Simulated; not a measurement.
# What moves the field gradients of ZrPbO3?

Cell of run 1: a computed structure from the Materials Project (it need not be an observed phase), atoms as given.

```cif
data_ZrPbO3
_symmetry_space_group_name_H-M 'Pm'
_symmetry_Int_Tables_number 6
_cell_length_a 4.2952
_cell_length_b 8.4293
_cell_length_c 8.4442
_cell_angle_alpha 90.000
_cell_angle_beta 90.527
_cell_angle_gamma 90.000
loop_
_atom_site_label
_atom_site_type_symbol
_atom_site_symmetry_multiplicity
_atom_site_Wyckoff_symbol
_atom_site_fract_x
_atom_site_fract_y
_atom_site_fract_z
Zr1 Zr 2 c 0.5316 0.7467 0.7482
Zr3 Zr 2 c 0.5503 0.7533 0.2461
Pb5 Pb 1 a 0.0439 0.0000 0.9424
Pb6 Pb 1 b 0.1328 0.5000 0.4863
Pb7 Pb 1 a 0.1062 0.0000 0.4693
Pb8 Pb 1 b 0.1264 0.5000 0.0177
O9 O 2 c 0.0042 0.7728 0.7599
O11 O 2 c 0.4855 0.7300 0.0029
O12 O 1 a 0.4885 0.0000 0.7737
O13 O 1 b 0.4598 0.5000 0.7450
O14 O 2 c 0.4718 0.7473 0.5021
O15 O 1 a 0.5055 0.0000 0.2719
O17 O 1 b 0.4767 0.5000 0.2618
O19 O 2 c 0.0186 0.7500 0.2567
```

One atom of each set is listed.

All runs are DFT with the program (plane waves and PAW, scalar-relativistic unless spin–orbit coupling is named, Γ-centred meshes, Fermi–Dirac smearing where given) in this cell.

Run 1: PBE, gradients read without the response of the cores, atoms as given; 420 eV, 5×3×3 k-points, smearing 0.02 eV.
Run 2: r2SCAN, gradients read without the response of the cores, atoms as given; 500 eV, 5×3×3 k-points, smearing 0.02 eV.
Run 3: PBE with spin–orbit coupling, gradients read without the response of the cores, atoms as given; 420 eV, 5×3×3 k-points, smearing 0.02 eV.

Q: What does each run give, and what moves the gradients most?

A: 

```csv
run,Pb5 V_zz (η),Pb6 V_zz (η),Pb7 V_zz (η),Pb8 V_zz (η),O15 V_zz (η)
1,-19.67 (0.71),-12.18 (0.15),-18.56 (0.68),11.27 (0.59),2.27 (0.06)
2,-21.1 (0.65),-13.60 (0.10),-19.71 (0.61),11.99 (0.74),2.37 (0.08)
3,-20.7 (0.70),-12.80 (0.14),-19.39 (0.67),11.88 (0.61),2.60 (0.08)
```

V_zz in 10²¹ V/m²; 5 of the 14 sets of like atoms are followed. Against run 1, the gradient tensors on these sites move by at most 1.76 in run 2 (Pb6), 1.04 in run 3 (Pb5). Taken one at a time, the functional (r2SCAN with its higher cutoff) moves the tensors on these sites by up to 1.76 (largest principal value of the change, on Pb6), spin–orbit coupling by 1.04 (Pb5).

In runs 1, 2, 3 the atoms aren't at the calculated equilibrium (largest force 0.27, 0.32, 0.27 eV/Å). The cell isn't the equilibrium one in run 2 (calculated pressure -6 GPa), and the entry's cell may itself be off.

Timing: 3 timed runs behind this (inputs of 20 atoms) took 44 s to 6 min of wall time each, on one thread of Intel Xeon 6975P-C (Granite Rapids). Launch command: `dft run input.yaml --threads 1 --pin off --max-ram 3072MiB --backend cpu --events-out ev --progress --plain --runs-dir out`. The hosts were shared, so the times are rough. The program was a development build.
